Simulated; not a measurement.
CaS (Oldhamite): the effect of functional

CaS (Oldhamite):

```
Ca S
1.0
     0.00000    2.80458    2.80458
     2.80458    0.00000    2.80458
     2.80458    2.80458    0.00000
Ca S
1 1
Direct
  0.00000 0.00000 0.00000
  0.50000 0.50000 0.50000
```

The cell isn't the ideal one: volume scaled by 0.96.

Alike in all runs:

```yaml
Program: an electronic-structure code
Task: single point
Potentials_or_basis: built-in PAW
k_mesh: 8 × 8 × 8
Occupations: fermi-dirac, width 0.05 eV
Spin: no spin polarisation
```

```csv
functional,cutoff,gap on the mesh (eV),pressure (GPa)
LDA,420 eV (not typed: the program's choice for these potentials),2.04,-1.6
PBEsol,420 eV (not typed: the program's choice for these potentials),2.12,0.8
r2SCAN,500 eV (not typed: the program's choice for these potentials),?,?
```

**Question.** What does the run with functional r2SCAN give?

**Answer.** gap on the mesh 2.69 eV; pressure 3.1 GPa.

Caveats: the PAW data sets come from PBE, with cores solved anew for the run's functional, which leaves a small shift of forces and pressure.

A k mesh can miss the band edges.

Wall times with 2 atoms in the input: LDA single point, 0.59 s; PBEsol single point, 0.79 s; r2SCAN single point, 1.7 s. They ran on 2 threads of Arm Neoverse V2. The times give a sense of scale, and aren't a controlled comparison. The hosts were shared, so the times are rough. The program was a development build.
